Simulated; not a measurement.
MgSi under changes of volume

One of the cells (17.707 Å³/atom); the others are scaled copies at fixed shape and fractional positions:

```
Si Mg
1.0
     5.33040   -1.48281    0.00000
     5.33040    1.48281    0.00000
    -1.65271    0.00000    4.48063
Si Mg
2 2
Cartesian
  3.4431 0.0000 0.7096
  5.5650 0.0000 3.7710
  0.6088 0.0000 1.4071
  8.3993 0.0000 3.0735
```

The cell comes from a database or a generator and needn't be the stable form of this composition.

```yaml
Program: an electronic-structure code
Functional: LDA
Potentials_or_basis: all-electron LAPW, scalar-relativistic
Cutoff: 148 eV (chosen from the basis error)
Basis_error_allowed: 0.002 eV/atom
k_mesh: 9 × 9 × 6
Occupations: fermi-dirac, width 0.05 eV
Spin: no spin polarisation
```

```csv
volume (Å³/atom),energy over the lowest point (meV/atom),pressure (GPa),largest force (eV/Å)
16.645,?,?,?
16.999,0.00,0.0,0.116
17.353,1.67,-1.4,0.159
17.707,6.23,-2.7,0.199
18.062,13.40,-3.8,0.235
18.416,22.90,-4.8,0.268
18.770,34.50,-5.7,0.298
```

Problem. What does the run at 16.645 Å³/atom give?

Solution. Energy over the lowest point 1.57 meV/atom; pressure 1.5 GPa; largest force 0.068 eV/Å.

Worked out: A Birch-Murnaghan fit of order 3 (a polynomial in V^(-2/3)) to the other rows has its minimum at 16.99 Å³/atom, just outside them, with B0 = V·E''(V) = 70 GPa and B' = 4.1 at fixed shape and positions, which overstates the stiffness. It gives 1.53 meV/atom at 16.645 Å³/atom, against the run's 1.57, and -dE/dV = 1.5 GPa, against 1.5.

Energies are extrapolated to zero smearing.

Cost: 7 timed runs behind this (LDA single point; inputs of 4 atoms) needed 11 to 13 s of wall time each (median 12 s), on 2 threads of Arm Neoverse V2. Launch command: `dft run input.yaml --threads 2 --pin off --max-ram 8192MiB --backend cpu --events-out ev --progress --plain --runs-dir out`. The hosts were shared, and the program was a development build.
